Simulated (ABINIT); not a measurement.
Here is an ABINIT 10.8.3 (patched build) calculation.

Contents of run.abi:

```
# Datasets: one volume each
ndtset 7
getwfk -1
scalecart1 3*0.9795861087
scalecart2 3*0.9864848297
scalecart3 3*0.9932883884
scalecart4 3*1.0000000000
scalecart5 3*1.0066227096
scalecart6 3*1.0131594038
scalecart7 3*1.0196128224

# Pseudopotentials
pp_dirpath "./"
pseudos "Ru.LDA_PW-JTH.xml, Si.LDA_PW-JTH.xml"

# Structure
acell 3*1.0 Angstrom
rprim
     2.9161240700     0.0000000000     0.0000000000
     0.0000000000     2.9161240700     0.0000000000
     0.0000000000     0.0000000000     2.9161240700
ntypat 2
znucl 44 14
natom 2
typat 1 2
xred
     0.0000000000     0.0000000000     0.0000000000
     0.5000000000     0.5000000000     0.5000000000

# Plane-wave basis
ecut 408.170794 eV
pawecutdg 30.0

# k points
kptopt 1
ngkpt 9 9 9
nshiftk 1
shiftk 0.0 0.0 0.0

# Exchange and correlation
ixc 7

# Bands and occupations
nband 14
occopt 3
tsmear 0.00183747

# SCF cycle
nstep 100
tolvrs 1.0e-9

# Output
iomode 3
prtwf 1
prtden 0
prteig 0
prtebands 0
```

Potentials or basis: JTH PAW LDA v2.0.

Launch:

```bash
$ abinit run.abi > log 2>&1
```

Q: What does it give for the equilibrium volume?

A: 12.13 Å³/atom.

Q: Predict the pressure derivative of the bulk modulus.

A: 4.5.

Q: Estimate the bulk modulus.

A: 290 GPa.

Energy against volume, from the lowest point:
```csv
volume (Å³/atom),energy (meV/atom)
11.655,18.17
11.903,3.98
12.151,0.00
12.399,5.04
12.647,18.27
12.895,38.82
13.143,65.80
```

Caveat: pressures at fixed basis lie under the slope of the energies.

A run of the LDA equation of state behind this (2 atoms in its input) took 57 s (wall time) on one thread of Intel Xeon Platinum 8259CL (Skylake/Cascade Lake). The host was shared with other jobs.
